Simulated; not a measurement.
## Response of AgI to small distortions

```yaml
crystal:
  lattice:
    - [0.00000, 3.03350, 3.03350]
    - [3.03350, 0.00000, 3.03350]
    - [3.03350, 3.03350, 0.00000]
  atoms:
    - { symbol: Ag, position: [0.00000, 0.00000, 0.00000] }
    - { symbol: I, position: [0.50000, 0.50000, 0.50000] }
```

Atom numbers follow the list: Ag1, I2.

The cell is COD entry 1509386, as deposited and not checked against the literature; nothing was relaxed.

No spin–orbit coupling, which matters for the heavy atoms here.

Level of theory: DFT, PBE, all-electron LAPW, scalar-relativistic.

Sampling and basis: a Γ-centred 8×8×8 k mesh, Fermi–Dirac smearing of 0.02 eV, basis error target 0.25 meV/atom, no spin polarisation.

The unchanged cell is at 1.76 GPa.

x, y and z are the Cartesian axes of the cell as listed; fractional coordinates follow a strain, and an engineering shear is twice the off-diagonal strain component.

Q: One change gave: energy change under 1 meV/atom; stress change (xx, yy, zz, yz, xz, xy) 0.00, 0.00, 0.00, -0.10, -0.10, -0.10 GPa, compression positive; gap on the k mesh 0.60 → 0.59 eV. Which change was it?
A. equal xy, yz and zx engineering shear strains of +2 %
B. equal xy, yz and zx engineering shear strains of -1 %
C. equal xy, yz and zx engineering shear strains of -2 %
D. equal xy, yz and zx engineering shear strains of +1 %
E. equal xy, yz and zx engineering shear strains of +3 %
F. equal xy, yz and zx engineering shear strains of -3 %

A: D. For equal xy, yz and zx engineering shear strains of -2 %: energy change +1 meV/atom; stress change (xx, yy, zz, yz, xz, xy) 0.01, 0.01, 0.01, 0.19, 0.19, 0.19 GPa, compression positive; gap on the k mesh 0.60 → 0.59 eV. For equal xy, yz and zx engineering shear strains of +3 %: energy change +3 meV/atom; stress change (xx, yy, zz, yz, xz, xy) 0.01, 0.01, 0.01, -0.31, -0.31, -0.31 GPa, compression positive; gap on the k mesh 0.60 → 0.57 eV. For equal xy, yz and zx engineering shear strains of -3 %: energy change +3 meV/atom; stress change (xx, yy, zz, yz, xz, xy) 0.01, 0.01, 0.01, 0.29, 0.29, 0.29 GPa, compression positive; gap on the k mesh 0.60 → 0.59 eV. For equal xy, yz and zx engineering shear strains of -1 %: energy change under 1 meV/atom; stress change (xx, yy, zz, yz, xz, xy) 0.00, 0.00, 0.00, 0.10, 0.10, 0.10 GPa, compression positive; gap on the k mesh 0.60 → 0.60 eV. For equal xy, yz and zx engineering shear strains of +2 %: energy change +1 meV/atom; stress change (xx, yy, zz, yz, xz, xy) 0.01, 0.01, 0.01, -0.20, -0.20, -0.20 GPa, compression positive; gap on the k mesh 0.60 → 0.58 eV.

Run times: 7 timed runs behind this (inputs of 2 atoms) needed 18 to 28 s of wall time each (median 28 s), on one thread of Intel Xeon Platinum 8259CL (Skylake/Cascade Lake), where recorded. Launch command of the longest: `dft run input.yaml --threads 1 --pin off --max-ram 3072MiB --backend cpu --events-out ev --progress --plain --runs-dir out`. Some hosts were shared, so the times are rough. The program was a development build.
